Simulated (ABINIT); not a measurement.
Write the native input for ABINIT 10.8.3 (patched build) that does the following.

```
Task                : band structure
Functional          : PBEsol
Potentials or basis : JTH PAW PBE v2.0
Cutoff              : 544 eV
k mesh              : 8 × 8 × 8
Occupations         : fermi-dirac, width 0.05 eV
Spin                : no spin polarisation
Fine-grid cutoff    : 1088.46 eV
```

AlP:

```
P Al
1.0
     0.00000    2.72550    2.72550
     2.72550    0.00000    2.72550
     2.72550    2.72550    0.00000
P Al
1 1
Direct
  0.75000 0.75000 0.75000
  0.00000 0.00000 0.00000
```

The input as run:

run.abi

```
# Datasets: ground state, then fixed potential
ndtset 2

# Pseudopotentials
pp_dirpath "./"
pseudos "P.GGA_PBE-JTH.xml, Al.GGA_PBE-JTH.xml"

# Structure
acell 3*1.0 Angstrom
rprim
     0.0000000000     2.7255000000     2.7255000000
     2.7255000000     0.0000000000     2.7255000000
     2.7255000000     2.7255000000     0.0000000000
ntypat 2
znucl 15 13
natom 2
typat 1 2
xred
     0.7500000000     0.7500000000     0.7500000000
     0.0000000000     0.0000000000     0.0000000000

# Plane-wave basis
ecut 20.0
pawecutdg 40.0
pawxcdev 0

# Exchange and correlation
ixc -116133

# Bands and occupations
occopt 3
tsmear 0.05 eV

# SCF cycle
nstep 100

# Output
iomode 3
prtwf 0
prteig 0
prtebands 0
prtden1 1
prtvha1 1
prtvclmb1 1
prtpot1 1

# Dataset 1
kptopt1 1
ngkpt1 8 8 8
nshiftk1 1
shiftk1 0.0 0.0 0.0
nband1 8
tolvrs1 1.0e-9

# Dataset 2: bands along G-X-W-K-G-L-U-W-L-K
iscf2 -2
getden2 1
nband2 14
nbdbuf2 4
tolwfr2 1.0e-11
kptopt2 -9
ndivsm2 6
prteig2 1
kptbounds2
     0.0000000000     0.0000000000     0.0000000000
     0.5000000000     0.0000000000     0.5000000000
     0.5000000000     0.2500000000     0.7500000000
     0.3750000000     0.3750000000     0.7500000000
     0.0000000000     0.0000000000     0.0000000000
     0.5000000000     0.5000000000     0.5000000000
     0.6250000000     0.2500000000     0.6250000000
     0.5000000000     0.2500000000     0.7500000000
     0.5000000000     0.5000000000     0.5000000000
     0.3750000000     0.3750000000     0.7500000000
```

Potentials or basis: JTH PAW PBE v2.0.

The run is started by

```console
$ abinit run.abi > log 2>&1
```

Results of the run:

```json
{
  "Pressure": "1.2 GPa",
  "Band gap on the k mesh": "1.42 eV, indirect (least direct gap 3.23 eV)",
  "Band gap along the path": "1.42 eV, indirect (least direct gap 3.23 eV)",
  "Valence electrons inside the program's atomic spheres": "P 1.61; Al 0.77"
}
```

Caveat: the PAW data sets were made with another functional, which shifts forces and pressure a little.

Run time: 32 s on 1 thread of Arm Neoverse V1, with other jobs on the host, peak memory 0.13 GiB.
